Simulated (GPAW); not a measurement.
# Ga (I4/mmm) in GPAW: equation of state with r2SCAN

Aim: the equation of state of Ga with r2SCAN.

All numbers are computed with GPAW 26.7.0; they aren't measurements. Logs are shortened: lines on timing, memory, paths and dates and some standing lists are left out, and cuts for length are marked. The log counts tension as positive stress, the text compression.

### 1 Starting point

It takes space group I4/mmm (No. 139, tetragonal). The conventional cell has a = 2.769 Å, b = 2.769 Å, c = 4.622 Å, α = 90.00°, β = 90.00°, γ = 90.00°. Ga (site symmetry 4/mmm) is surrounded by 12 Ga at 2.77 to 3.03 Å.

This isn't the form of Ga at room conditions, which is orthorhombic.

### 2 Equation of state, r2SCAN

Contents of run.py:

```python
from ase import Atoms
from ase.eos import EquationOfState
from ase.io import Trajectory
from ase.units import GPa
from gpaw import GPAW, PW

atoms = Atoms(['Ga'],
              cell=[[-1.3843987196, 1.3843987196, 2.3112238365],
                    [1.3843987196, -1.3843987196, 2.3112238365],
                    [1.3843987196, 1.3843987196, -2.3112238365]],
              scaled_positions=[[0.0, 0.0, 0.0]],
              pbc=True)

traj = Trajectory('eos.traj', 'w')
volumes, energies = [], []
for x in [0.94, 0.96, 0.98, 1.0, 1.02, 1.04, 1.06]:
    a = atoms.copy()
    a.set_cell(atoms.cell * x**(1 / 3), scale_atoms=True)
    calc = GPAW(mode=PW(600),
                xc='MGGA_X_R2SCAN+MGGA_C_R2SCAN',
                kpts={'size': (13, 13, 13), 'gamma': True},
                occupations={'name': 'fermi-dirac', 'width': 0.05},
                nbands=7,
                convergence={'density': 1e-05, 'energy': 1e-05},
                maxiter=150,
                txt=f'eos-{x:.2f}.txt')
    a.calc = calc
    energies.append(a.get_potential_energy(force_consistent=True))
    volumes.append(a.get_volume())
    p = -a.get_stress()[:3].mean() / GPa
    calc.write(f'eos-{x:.2f}.gpw')
    traj.write(a)
    print(f'{x:.2f} {volumes[-1]:10.4f} A^3 {energies[-1]:14.6f} eV {p:9.3f} GPa', flush=True)

v0, e0, B = EquationOfState(volumes, energies, eos='birchmurnaghan').fit()
print(f'V0 = {v0:.4f} A^3, E0 = {e0:.6f} eV, B0 = {B / GPa:.2f} GPa')
```

Potentials or basis: GPAW PAW data sets (gpaw-data 1.2.1), pw.

Command:

```bash
$ OMP_NUM_THREADS=1 python run.py
```

The program printed:

```text
__  _  _
 | _ |_)|_||  |
 |__||  | ||/\| - 26.7.0

Input parameters:
  mode=PW(ecut=600.0),
  convergence={'density': 1e-05, 'energy': 1e-05},
  kpts=MonkhorstPack(size=(13, 13, 13), gamma=True),
  maxiter=150,
  nbands=7,
  occupations=Occupations(name='fermi-dirac', width=0.05),
  xc=XC(name='MGGA_X_R2SCAN+MGGA_C_R2SCAN')

Diagonalizing LCAO Hamiltonian
Converting LCAO to pw mode

       Ga

Atoms  # Å, Bohr magnetons
|   | symbol |        x |        y |        z |    initial magnetic moments |
|---|--------|----------|----------|----------|-----------------------------|
| 0 |     Ga | 0.000000 | 0.000000 | 0.000000 | ( 0.0000,  0.0000,  0.0000) |

Unit cell  # Å
| periodic |         x |         y |         z |  lengths |     angles |
|----------|-----------|-----------|-----------|----------|------------|
|      yes | -1.356138 |  1.356138 |  2.264043 | 2.967172 | 125.606528 |
|      yes |  1.356138 | -1.356138 |  2.264043 | 2.967172 | 125.606528 |
|      yes |  1.356138 |  1.356138 | -2.264043 | 2.967172 |  80.535805 |

Number of symmetries: 16
Symmetry operations  # r_c * U_cc + t_c -> r_c
|    | kind |            matrix            |
|----|------|------------------------------|
|  0 |  σ   |  1, 1, 1,  0, 0,-1,  0,-1, 0 |
|  1 |  C4  |  1, 1, 1,  0, 0,-1, -1, 0, 0 |
|  2 |  E   |  1, 0, 0,  0, 1, 0,  0, 0, 1 |
|  3 |  σ   |  1, 0, 0,  0, 1, 0, -1,-1,-1 |
|  4 |  σ   |  0, 1, 0,  1, 0, 0,  0, 0, 1 |
|  5 |  C2  |  0, 1, 0,  1, 0, 0, -1,-1,-1 |
|  6 |  C2  |  0, 0, 1, -1,-1,-1,  1, 0, 0 |
|  7 |  S4  |  0, 0, 1, -1,-1,-1,  0, 1, 0 |
|  8 |  C4  |  0, 0,-1,  1, 1, 1,  0,-1, 0 |
|  9 |  σ   |  0, 0,-1,  1, 1, 1, -1, 0, 0 |
| 10 |  σ   |  0,-1, 0, -1, 0, 0,  1, 1, 1 |
| 11 |  C2  |  0,-1, 0, -1, 0, 0,  0, 0,-1 |
| 12 |  C2  | -1, 0, 0,  0,-1, 0,  1, 1, 1 |
| 13 |  i   | -1, 0, 0,  0,-1, 0,  0, 0,-1 |
| 14 |  S4  | -1,-1,-1,  0, 0, 1,  1, 0, 0 |
| 15 |  C2  | -1,-1,-1,  0, 0, 1,  0, 1, 0 |

BZ-sampling:
  Number of BZ points: 2197
  Number of IBZ points: 196

  Monkhorst-Pack size: [13, 13, 13]
  Monkhorst-Pack shift: [0, 0, 0]

K-points  # in reciprocal-cell coordinates
|     |                                coordinates |     weight |
|-----|--------------------------------------------|------------|
|   0 | (  0.00000000,   0.00000000,   0.00000000) | 0.00045517 |
|   1 | (  0.07692308,  -0.07692308,   0.00000000) | 0.00182066 |
|   2 | (  0.07692308,  -0.07692308,   0.07692308) | 0.00182066 |
|   3 | (  0.07692308,   0.00000000,   0.00000000) | 0.00364133 |
|   4 | (  0.07692308,   0.07692308,  -0.07692308) | 0.00091033 |
|   5 | (  0.15384615,  -0.15384615,   0.00000000) | 0.00182066 |
|   6 | (  0.15384615,  -0.15384615,   0.07692308) | 0.00364133 |
|   7 | (  0.15384615,  -0.15384615,   0.15384615) | 0.00182066 |
|   8 | (  0.15384615,  -0.07692308,   0.00000000) | 0.00728266 |
|   9 | (  0.15384615,  -0.07692308,   0.07692308) | 0.00364133 |
| ... |                                            |            |
| 195 | (  0.46153846,   0.46153846,   0.46153846) | 0.00364133 |

Plane wave coefficients: 575
Cutoff: 600.0 eV

Spin-components: 1 (collinear spins)
Bands:           7
Projectors:      5
Spin-degeneracy: 2
Datatype:        complex128

Parallelization:
  kpt:    1
  domain: 1
  band:   1

Density:
  Valence electrons: 3.0
  Components: 1
  Grid points: [18 18 18]
  Charge: 0.0  # |e|

Potential:
  Grid points: [18 18 18]

species:
  Ga:
    name:    Gallium
    Z:       31.0
    valence: 3
    core:    28
    charge:  0.0  # [|e|]
    compensation charges:
      type: gauss
      rc: 0.37  # [Å]
      lmax: 2
    cutoffs:
      filter: 2.06  # [Å]
      core: 4.17  # [Å]
    projectors
    | kind |    occ | energy [eV] | rcut [Å] |
    |------|--------|-------------|----------|
    |   4s |  2.000 |      -8.945 |    1.164 |
    |   4p |  1.000 |      -2.580 |    1.164 |
    |    s |        |      18.266 |    1.164 |
    |    p |        |      24.631 |    1.164 |
    |    d |        |       0.000 |    1.164 |

    Using partial waves for Ga as LCAO basis

Reference energy: -52884.671529  # eV

eigensolver:
  PPCG
  Converge bands: occupied
  niter=2

density mixing:
  MSR1-Mixer
  Pratt-step length: 0.05
  Maximum mixing coefficient: 0.75
  Old densities: 10
  SVD Regularization: 0.005
  Good broyden scale: 1.0
  Trust region scale: 1.0
  Backstep threshold: 4.0
  History deletion threshold: 6.0
  Fourier metric: weight=20.0, sigma=0.015

occupation numbers:
  Fermi-Dirac:
    width: 0.0500  # eV

poisson solver:
  ecut: 4800.0  # eV

xc functional:
  name: MGGA_X_R2SCAN+MGGA_C_R2SCAN with 2 nearest neighbor stencil

convergence criteria:
- Maximum integral of absolute [dens]ity change: 1e-05 electrons / valence electron
- Maximum [total energy] change in last 3 cyles: 1e-05 eV / valence electron
- Maximum integral of absolute [eigenst]ate change: 4e-08 eV^2 / valence electron
maximum number of iterations: 150

SCF iterations
|iter     | |      energy | eigst |  dens |
|---------|-|-------------|-------|-------|
|iter:   1| |  -10.084369 | -0.80 |       |
|iter:   2| |  -10.020387 | -2.79 | -1.15 |
|iter:   3| | -479.470355 | +2.40 | -1.11 |
|iter:   4| |   -9.834444 | +1.34 | +0.97 |
|iter:   5| |  -10.050290 | -1.21 | -1.31 |
|iter:   6| |  -10.062133 | -3.18 | -1.14 |
|iter:   7| |  -10.062340 | -4.24 | -1.83 |
|iter:   8| |  -10.062660 | -4.06 | -1.94 |
|iter:   9| |  -10.062675 | -5.97 | -2.68 |
|iter:  10| |  -10.062687c| -5.65 | -2.76 |
|iter:  11| |  -10.062687c| -8.02c| -3.49 |
|iter:  12| |  -10.062687c| -7.38 | -3.59 |
|iter:  13| |  -10.062687c| -8.37c| -4.64 |
|iter:  14| |  -10.062687c| -8.52c| -4.84 |
|iter:  15| |  -10.062687c| -9.66c| -5.74c|

Converged in 15 steps
Energy contributions relative to reference atoms: (reference = -52884.671529)

Energy contributions:
  Kinetic:          13.051555
  Coulomb:         -10.284790
  Zero:             -0.008140
  External:          0.000000
  Xc:              -12.819778
  Entropy:          -0.003070
  Spinorbit:         0.000000
  ----------------------------
  Free energy:     -10.064222
  Extrapolated:    -10.062687

dipole moment: (-3.481586, -3.481586, -5.812433)  # |e|*Ang

Fermi level: 7.372
Eigenvalues  # (at kpt = [0.000, 0.000, 0.000])
| band index |      eig [eV] | occ [0-2] |
|------------|---------------|-----------|
|          0 |        -5.261 |     2.000 |
|          1 |        21.784 |     0.000 |
|          2 |        22.019 |     0.000 |
|          3 |        22.019 |     0.000 |
|          4 |        23.006 |     0.000 |
|          5 |        24.228 |     0.000 |
|          6 |        24.228 |     0.000 |

No gap
No difference between direct/indirect transitions

Stress tensor  # eV/Ang^3
|         x |         y |         z |
|-----------|-----------|-----------|
| -0.034776 |  0.000000 |  0.000000 |
|  0.000000 | -0.034776 |  0.000000 |
|  0.000000 |  0.000000 | -0.022043 |

# Writing to eos-0.94.gpw (mode='')
```

stdout:

```text
0.94    16.6553 A^3     -10.064222 eV     4.892 GPa
0.96    17.0097 A^3     -10.073092 eV     3.125 GPa
0.98    17.3640 A^3     -10.078262 eV     1.545 GPa
1.00    17.7184 A^3     -10.080125 eV     0.134 GPa
1.02    18.0728 A^3     -10.079044 eV    -1.119 GPa
1.04    18.4271 A^3     -10.075355 eV    -2.222 GPa
1.06    18.7815 A^3     -10.069386 eV    -3.181 GPa
V0 = 17.7589 A^3, E0 = -10.080136 eV, B0 = 65.44 GPa
```

eos-0.96.txt:

```text
SCF iterations
|iter     | |      energy | eigst |  dens |
|---------|-|-------------|-------|-------|
|iter:   1| |  -10.100267 | -0.82 |       |
|iter:   2| |  -10.030754 | -2.80 | -1.15 |
|iter:   3| | -427.853472 | +2.35 | -1.11 |
|iter:   4| |   -9.850731 | +1.29 | +0.95 |
|iter:   5| |  -10.056731 | -1.23 | -1.28 |
[... 35 lines left out ...]
|          3 |        21.510 |     0.000 |
|          4 |        22.644 |     0.000 |
|          5 |        23.866 |     0.000 |
|          6 |        23.866 |     0.000 |

No gap
No difference between direct/indirect transitions

Stress tensor  # eV/Ang^3
|         x |         y |         z |
|-----------|-----------|-----------|
| -0.022173 |  0.000000 |  0.000000 |
|  0.000000 | -0.022173 |  0.000000 |
|  0.000000 |  0.000000 | -0.014162 |

# Writing to eos-0.96.gpw (mode='')
```

Wall time 8.5 min (1 thread of Arm Neoverse V2, shared host); peak memory 0.43 GiB.

Results:

```yaml
Equilibrium_volume: "17.76 Å³/atom (rough: see the caveat)"
Bulk_modulus_at_fixed_shape_and_positions: 65 GPa (rough)
```

Energy against volume, from the lowest point:
```csv
volume (Å³/atom),energy (meV/atom)
16.655,15.90
17.010,7.03
17.364,1.86
17.718,0.00
18.073,1.08
18.427,4.77
18.781,10.74
```

Caveat: the cell was scaled at fixed shape and fractional positions, which overstates the stiffness of a crystal with free parameters, most of all of layers and chains; the PAW data sets were made with another functional, which shifts forces and pressure a little.
